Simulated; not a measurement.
NiO2:

```
CELL_PARAMETERS angstrom
1.39939 2.42382 0.00000
-4.19817 2.42382 0.00000
0.00000 0.00000 4.61827
ATOMIC_POSITIONS crystal
Ni 0.00000 0.00000 0.50000
Ni 0.50000 0.50000 0.50000
O 0.50000 0.16667 0.29396
O 0.00000 0.66667 0.29396
O 0.50000 0.83333 0.70604
O 0.00000 0.33333 0.70604
```

The cell comes from a database or a generator and needn't be the stable form of this composition.

The cell isn't the ideal one: another cell of the same crystal, with 6 atoms.

A run of the program on this cell left the log below. Logs are shortened: lines on timing, memory, paths and dates and some standing lists are left out, and cuts for length are marked.

```text
Warning: RAYON_NUM_THREADS=2 ignored (pool sized by the plan → 2); use --threads N
Ni: projections on atomic orbitals take those of the free atom [Ne] 3s2 3p6 3d8 4s2, of charge +0.00 (hamiltonian.pseudopotentials.projection_atoms); the dataset's partial waves leave at most 1.6e-6 of an orbital's norm unspanned inside its sphere
O: projections on atomic orbitals take those of the free atom [He] 2s2 2p4, of charge +0.00 (hamiltonian.pseudopotentials.projection_atoms); the dataset's partial waves leave at most 1.9e-8 of an orbital's norm unspanned inside its sphere
Engine: dft, aarch64-unknown-linux-gnu
Pseudopotentials: kind: paw
Pseudopotential: Ni, paw, valence charge 18, recommended cutoff 420 eV (normal), Ni.paw
Pseudopotential: O, paw, valence charge 6, recommended cutoff 420 eV (normal), O.paw
Functional definition: PBE
  parameter kappa = 0.804
  parameter beta = 0.06672455060314922
  exchange = pbe_x(kappa = kappa, mu = beta*pi^2/3)
  correlation = pbe_c(beta = beta)
Crystal: 6 atoms, lattice volume = 62.658 Å³
Basis set: ecut = 420 eV, 1211 PW (Γ), exchange–correlation on 40×72×64 points (8 copies of the dense FFT grid, shifted against one another)
Bands: 36, of which v1, the nominal top of the filled ones, is band 30 counted from 1 (29 counted from 0)
Symmetry: 8 space group operations
Space group: P-3m1 (ITA 164), of the structure as read, at distance tolerance 4.0e-5 Å
k-points: 44 of 140
Non-local potential: Ni, projectors of the file, l = 0: 3, l = 1: 2, l = 2: 3, l = 3: 1
Non-local potential: O, projectors of the file, l = 0: 2, l = 1: 2, l = 2: 1
PAW form: soft (Blöchl's): semilocal exchange-correlation on the pseudo side does not see the compensation charge
PAW one-centre angular grid: Ni, 590 points (default); XC on 64 Gauss nodes
PAW one-centre angular grid: O, 110 points (default); XC on 64 Gauss nodes
Initial density: superposition of atomic densities (chi_scale 0.1, normalization cell, long waves of neutral atoms under a Hubbard term (reshape's long-wave potential 0.19 eV rms, cloud 1.90 Å wide))
Initial wavefunctions: pseudopotential atomic-orbital guess
[... 25 lines left out ...]
  E_kinetic    = 1248.203109
  E_local      = -12127.767705  (includes V_loc(G=0)·N_el)
  E_nonlocal   = 1447.546365
  E_hartree    = 5090.001523
  E_xc         = -461.898021
  E_vxc        = -591.557449  (∫ρ·V_xc dr)
  E_hubbard    = 6.136567  (on-site DFT+U / exact-exchange correction)
  E_vhub       = -36.879526  (the Hubbard potential's part of the band-sum identity)
  E_paw        = -3870.785725  (= ΣΔE_a)
  E_vpaw       = -1155.338852  (= ΣTr[D̂ρ^β])
  E_aug_tail   = 0.009471  (compensation charges beyond the density's cutoff)
  E_ewald      = -5268.669148
  E_smearing   = -0.000000  (= −TS)
  E_closure    = -0.000000  (closes the sum)
  Σ components = -13937.223564   (vs F -13937.223564, Δ=0.00e0)
--- Forces (eV/Å), atoms counted from 1 ---
  atom   1  Ni    -0.00000000    -0.00000000     0.00000000
  atom   2  Ni    -0.00000000    -0.00000000     0.00000000
  atom   3  O     -0.00007767     0.00004484    -0.14587009
  atom   4  O     -0.00007767     0.00004484    -0.14587009
  atom   5  O      0.00007767    -0.00004484     0.14587009
  atom   6  O      0.00007767    -0.00004484     0.14587009
  max |Σ_I F_I| component: 3.47e-18 eV/Å
--- Stress (GPa, compression-positive) ---
        3.964168      -0.003357       0.001810
       -0.003357       3.960291      -0.001045
        0.001810      -0.001045       3.247303
  P = ⅓ Tr σ = 3.7239 GPa (37.239 kbar)
--- Band table (eV; the first three rows and the last of 44) ---
  k-point 0: bands = ["-96.6395", "-96.6349", "-57.1350", "-57.0963", "-57.0840", "-57.0839", "-56.7962", "-56.7887", "-12.3347", "-10.4430", "-10.3615", "-9.9122", "-0.3022", "0.2532", "1.1531", "1.1532", "2.0752", "2.0824", "2.8033", "3.0953", "3.0956", "3.2444", "3.8360", "4.5324", "5.0473", "5.1021", "5.4123", "6.2085", "6.2086", "6.5378", "8.7669", "9.3755", "9.4194", "9.4194", "14.9925", "18.4518"]
  k-point 1: bands = ["-96.6395", "-96.6349", "-57.1350", "-57.0963", "-57.0840", "-57.0839", "-56.7962", "-56.7887", "-12.2987", "-10.4333", "-10.3673", "-9.9777", "-0.3369", "0.4022", "1.1556", "1.1558", "2.0718", "2.1085", "2.6962", "3.0943", "3.0946", "3.2418", "3.8687", "4.5621", "4.8849", "5.3782", "5.3875", "6.1953", "6.1954", "6.3164", "8.7811", "9.3459", "9.4335", "9.4335", "15.4607", "18.3118"]
  k-point 2: bands = ["-96.6396", "-96.6349", "-57.1350", "-57.0963", "-57.0840", "-57.0839", "-56.7962", "-56.7887", "-12.2366", "-10.4098", "-10.3845", "-10.0865", "-0.3918", "0.6636", "1.1601", "1.1602", "2.0551", "2.2018", "2.4960", "3.0929", "3.0931", "3.2381", "3.9121", "4.6097", "4.8138", "5.2771", "5.6633", "6.0008", "6.1745", "6.1747", "8.7930", "9.2982", "9.4571", "9.4571", "16.5629", "17.6998"]
  k-point 43: bands = ["-96.6350", "-96.6350", "-57.1333", "-57.1333", "-57.0964", "-57.0964", "-56.7889", "-56.7889", "-10.5727", "-10.5524", "-10.2878", "-10.2654", "-0.3162", "-0.3088", "1.9580", "1.9643", "2.1842", "2.1917", "2.4951", "2.5162", "3.1044", "3.1109", "4.0157", "4.0613", "4.6042", "4.6065", "4.8869", "4.9627", "5.6540", "5.8178", "8.6957", "8.7973", "9.2673", "9.2745", "18.9821", "19.3666"]
Occupation matrices written to <dir>
```

**Question.** Write the input and the command behind it.

**Answer.** Single point with PBE+U, no spin polarisation. The files as run (others can give the same):

input.yaml
```yaml
crystal:
  lattice:
    - [1.3993909325, 2.4238161948, 0.0]
    - [-4.1981727975, 2.4238161948, 0.0]
    - [0.0, 0.0, 4.618273]
  atoms:
    - { symbol: Ni, position: [0.0, 0.0, 0.5] }
    - { symbol: Ni, position: [0.5, 0.5, 0.5] }
    - { symbol: O, position: [0.5, 0.1666666667, 0.293961] }
    - { symbol: O, position: [0.0, 0.6666666667, 0.293961] }
    - { symbol: O, position: [0.5, 0.8333333333, 0.706039] }
    - { symbol: O, position: [0.0, 0.3333333333, 0.706039] }
hamiltonian:
  xc: pbe
  pseudopotentials: { kind: paw }
  hubbard: { sites: [{ species: Ni, l: d, u_eff: 6.0 }] }
kpoints:
  mp_grid: { grid: [7, 4, 5] }
scf:
  occupations: { method: fermi_dirac, width: 0.05 }
output:
  forces: true
  stress: true
  eigenvalues: true
  write_density: true
  write_potential: true
  elf: true
  volumetric_format: npy
```

Potentials or basis: built-in PAW.
Launch:
```console
$ dft run input.yaml --threads 2 --pin off --max-ram 5632MiB --backend cpu --events-out ev --progress --plain --runs-dir out
```

Caveat: odd divisions of the mesh miss points on the zone boundary, where band edges often lie, so the gap on the mesh can be too wide; the pressure holds a Pulay correction of +0.9 GPa for the finite cutoff.

Timing: a run of the PBE+U single point behind this (6 atoms in its input) took 5.8 s of wall time on 2 threads of Arm Neoverse V2, with a peak memory of 0.43 GiB. The host was shared with other jobs. The program was a development build.
